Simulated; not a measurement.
# NbAs2: the effect of functional

The system is NbAs2.

```
Nb As
1.0
     4.68400   -1.69800    0.00000
     4.68400    1.69800    0.00000
    -3.83093    0.00000    6.79326
Nb As
2 4
Direct
  0.84260 0.84260 0.80350
  0.15740 0.15740 0.19650
  0.14000 0.14000 0.52800
  0.86000 0.86000 0.47200
  0.59410 0.59410 0.89160
  0.40590 0.40590 0.10840
```

Alike in all runs:

```yaml
Program: an electronic-structure code
Task: projected density of states
Potentials_or_basis: built-in PAW
k_mesh: 9 × 9 × 4
Occupations: fermi-dirac, width 0.05 eV
Spin: no spin polarisation
```

| functional | cutoff | pressure (GPa) | largest force (eV/Å) |
| --- | --- | --- | --- |
| LDA | 420 eV (not typed: the program's choice for these potentials) | ? | ? |
| PBEsol | 420 eV (not typed: the program's choice for these potentials) | -2.4 | 0.19 |
| r2SCAN | 500 eV (not typed: the program's choice for these potentials) | 1.3 | 0.17 |

Problem. What does the run with functional LDA give?

Solution. Pressure -5.0 GPa; largest force 0.23 eV/Å.

Caveats: the PAW data sets come from PBE, with cores solved anew for the run's functional, which leaves a small shift of forces and pressure; the density of states is complete only up to the lowest level of the last band computed.

Timing: 3 timed runs behind this (inputs of 6 atoms) took 49 to 91 s of wall time each, on 2 threads of Arm Neoverse V2. Launch command: `dft run input.yaml --threads 2 --pin off --max-ram 5632MiB --backend cpu --events-out ev --progress --plain --runs-dir out`. The hosts were shared, and the program was a development build.
